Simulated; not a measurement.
**Notes on ZnNi**

```
Zn Ni
1.0
     3.91874    0.00000    0.00000
     0.00000    3.91874    0.00000
     0.00000    0.00000    3.23359
Zn Ni
2 2
Direct
  0.00000 0.50000 0.50000
  0.50000 0.00000 0.50000
  0.50000 0.50000 0.00000
  0.00000 0.00000 0.00000
```

The numbers come from plane-wave PAW DFT: PBE, no spin polarisation, 420 eV, 9×9×10 Γ-centred k points, fermi-dirac occupations (width 0.1 eV). Nothing was relaxed.

- Formation energy: -0.24 eV an atom against the elements' usual phases (free molecules for gases, crystals otherwise, with no correction for O₂ or N₂), so it is bound against them; other compounds may still compete. Relaxing would lower it.
- Stress: The pressure is -3.8 GPa (compression positive), so with the atoms held at these fractions the cell would first shrink. The principal stresses -4.2, -4.2, -3.0 GPa differ, so its shape would change too.
- Charges: Bader charges in e: Zn +0.21, Ni -0.21. In the mean Zn gives up most and Ni takes most.
- Electronic structure: It is a metal, with about 1.1 states/eV a cell as the mean within 0.25 eV of the Fermi level.

Origin: a database entry at a rescaled volume. Caveats: no spin polarisation, so a magnetic state may lie lower.

Cost: the run behind this (4 atoms in its input) took 52 s on one thread (processor not recorded). The program was a development build.
